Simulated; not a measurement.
H2O on a (010) slab of ZrSi (Cmcm (No. 63)), 8 planes, outer planes Zr (top) and Zr (bottom), 1 a cell of 55.6 Å², relaxed and still whole (its atoms last):

```
CELL_PARAMETERS angstrom
7.46154 0.00000 0.00000
0.00000 7.44505 0.00000
0.00000 0.00000 27.36816
ATOMIC_POSITIONS crystal
Zr 0.37500 0.50000 0.29231
Zr 0.37500 0.00000 0.29231
Zr 0.87500 0.50000 0.29231
Zr 0.87500 0.00000 0.29231
Si 0.12500 0.25000 0.31654
Si 0.12500 0.75000 0.31654
Si 0.62500 0.25000 0.31654
Si 0.62500 0.75000 0.31654
Si 0.37500 0.75000 0.37300
Si 0.37500 0.25000 0.37300
Si 0.87500 0.75000 0.37300
Si 0.87500 0.25000 0.37300
Zr 0.12500 0.50000 0.39723
Zr 0.12500 0.00000 0.39723
Zr 0.62500 0.50000 0.39723
Zr 0.62500 0.00000 0.39723
Zr 0.37560 0.75005 0.47383
Zr 0.37335 0.24999 0.47428
Zr 0.87432 0.75002 0.47432
Zr 0.87537 0.25002 0.47443
Si 0.12471 0.50123 0.49762
Si 0.12464 0.99886 0.49766
Si 0.62371 0.49915 0.49698
Si 0.62379 0.00094 0.49701
Si 0.37255 0.00085 0.55919
Si 0.37260 0.49898 0.55911
Si 0.87391 0.99969 0.55804
Si 0.87389 0.50007 0.55781
Zr 0.12670 0.74983 0.57689
Zr 0.12294 0.24999 0.57395
Zr 0.61995 0.74996 0.57171
Zr 0.62378 0.24999 0.57332
O 0.02023 0.74375 0.65849
H 0.93748 0.64101 0.65595
H 0.94136 0.84959 0.65858
```

Computed with DFT PBE+D3(BJ), scalar-relativistic, plane waves, PAW. Cutoff 420 eV; k points 3×3×1 on the computed 35-atom cell (Γ-centred); Gaussian smearing, width 0.10 eV; no spin polarisation. A dipole correction removes the field between periodic images along c.

It binds with 0.90 eV a molecule against the clean slab and the free molecule (no zero-point or thermal terms); its shortest contact is O–Zr 2.37 Å. Take first-order desorption with no barrier to adsorption, no reaction on the face and an assumed prefactor of 10^13 s⁻¹.

Problem. How long does a molecule stay at 300 K?

Solution. τ = ν⁻¹·exp(E/k_BT) with k_BT = 0.0259 eV: E/k_BT = 34.8, so τ ≈ 1×10^2 s. It outlasts a purge of seconds.

Problem. Where does its peak lie in a desorption experiment heated at 2 K/s?

Solution. The peak obeys E/(k_B·T_p²) = (ν/β)·exp(−E/k_BT_p). Solving gives T_p ≈ 331 K (E/k_BT_p = 31.6). An error of 0.1 eV in E moves it by about 37 K, and larger molecules have larger prefactors, which lowers it.

Problem. Is this physisorption or chemisorption?

Solution. The tightest contact, O–Zr 2.37 Å, is 0.98 times the sum of covalent radii, and deformation and lateral interaction add up to +0.07 eV. This is chemisorption.

The molecule may also break up before it leaves, which wasn't tried.

Wall time of the runs, where recorded: PBE+D3(BJ) single point (3 runs, 3 to 35 atoms), 2.8 to 32 s each on 4 threads; PBE+D3(BJ) cell relaxation (4 atoms), 51 s on 4 threads; PBE+D3(BJ) relaxation (4 runs, 3 to 35 atoms), 55 s to 12 min each on 1 to 4 threads. They ran on various Arm Neoverse and Intel Xeon processors (where recorded). Launch command of the longest: `dft run input.yaml --threads 4 --pin off --max-ram 10240MiB --backend cpu --events-out ev --progress --plain --runs-dir out`. This isn't a like-for-like benchmark. Some hosts were shared with other jobs. The program was a development build.
